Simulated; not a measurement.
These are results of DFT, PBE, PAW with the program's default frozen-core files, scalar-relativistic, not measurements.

Each compound is held at the geometry listed; prototypes and MP cells needn't be known phases (conventional cell, sites, settings):

BaSi2: P-3m1, a = 4.05 Å, b = 4.05 Å, c = 5.33 Å, α = 90.00°, β = 90.00°, γ = 120.00°; Ba 1a (0.000 0.000 0.000), Si 2d (0.333 0.667 0.432); COD 1527353, reported; 9×9×6 k mesh, smearing 0.05 eV, no spin
SiS2: P-3m1, a = 3.30 Å, b = 3.30 Å, c = 7.01 Å, α = 90.00°, β = 90.00°, γ = 120.00°; Si 1a (0.000 0.000 0.000), S 2d (0.333 0.667 0.189); CdI2 type, relaxed by us; 15×15×8 k mesh, smearing 0.03 eV, no spin
CaSi2: P-3m1, a = 3.85 Å, b = 3.85 Å, c = 5.20 Å, α = 90.00°, β = 90.00°, γ = 120.00°; Ca 1a (0.000 0.000 0.000), Si 2d (0.333 0.667 0.400); COD 1536814, reported; 12×12×8 k mesh, smearing 0.05 eV, no spin
SiO2: P-3m1, a = 2.70 Å, b = 2.70 Å, c = 5.53 Å, α = 90.00°, β = 90.00°, γ = 120.00°; Si 1a (0.000 0.000 0.000), O 2d (0.333 0.667 0.166); CdI2 type, relaxed by us; 16×16×9 k mesh, smearing 0.03 eV, no spin

Semilocal functionals give too small gaps and can close them; gaps under 0.4 eV may also close off the mesh.

No spin–orbit coupling, which matters for the heavy atoms here.

The table gives the Bader charge on Si.

```csv
compound,charge,gap
BaSi2 (P-3m1),-0.53 e,none
SiS2 (P-3m1),+2.35 e,1.39 eV
CaSi2 (P-3m1),-0.66 e,none
SiO2 (P-3m1),+3.23 e,6.25 eV
```

Cost: 4 timed runs behind this (inputs of 3 atoms) took 18 to 55 s of wall time each, on one thread (processor not recorded). The program was a development build.
